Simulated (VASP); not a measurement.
SrAl2Ge2 under changes of volume

One of the cells (23.593 Å³/atom); the others are scaled copies at fixed shape and fractional positions:

```
CELL_PARAMETERS angstrom
4.25596 0.00000 0.00000
-2.12798 3.68577 0.00000
0.00000 0.00000 7.52022
ATOMIC_POSITIONS crystal
Sr 0.00000 0.00000 0.00000
Ge 0.33333 0.66667 0.27405
Ge 0.66667 0.33333 0.72595
Al 0.33333 0.66667 0.62388
Al 0.66667 0.33333 0.37612
```

The cell comes from a database or a generator and needn't be the stable form of this composition.

```yaml
Program: VASP 6.6.1
Functional: PBE
Potentials_or_basis: VASP PAW PBE potentials, release 64 (Sr_sv, Ge_d, Al)
Cutoff: 520 eV
k_mesh: 7 × 7 × 4
Occupations: fermi-dirac, width 0.05 eV
Spin: no spin polarisation
```

```csv
volume (Å³/atom),energy over the lowest point (meV/atom),pressure (GPa),largest force (eV/Å)
21.743,?,?,?
22.205,17.09,4.0,0.310
22.668,7.48,2.6,0.233
23.593,0.00,0.1,0.095
24.056,1.18,-0.9,0.034
24.518,5.07,-1.8,0.023
```

Question: What does the run at 21.743 Å³/atom give?

Answer: Energy over the lowest point 31.21 meV/atom; pressure 5.7 GPa; largest force 0.394 eV/Å.

Worked out: A Birch-Murnaghan fit of order 3 (a polynomial in V^(-2/3)) to the other rows has its minimum at 23.64 Å³/atom with B0 = V·E''(V) = 54 GPa and B' = 5.9 at fixed shape and positions, which overstates the stiffness. It gives 31.33 meV/atom at 21.743 Å³/atom, against the run's 31.21, and -dE/dV = 5.8 GPa, against 5.7.

Energies are extrapolated to zero smearing.

Time and hardware: 6 timed runs behind this (PBE equation of state; inputs of 5 atoms) took 76 s to 1.8 min of wall time each (median 86 s), on one MPI rank of Intel Xeon Platinum 8259CL (Skylake/Cascade Lake). Launch command: `mpirun -np 1 vasp_std > vasp.out`. The hosts were shared, so the times are rough.
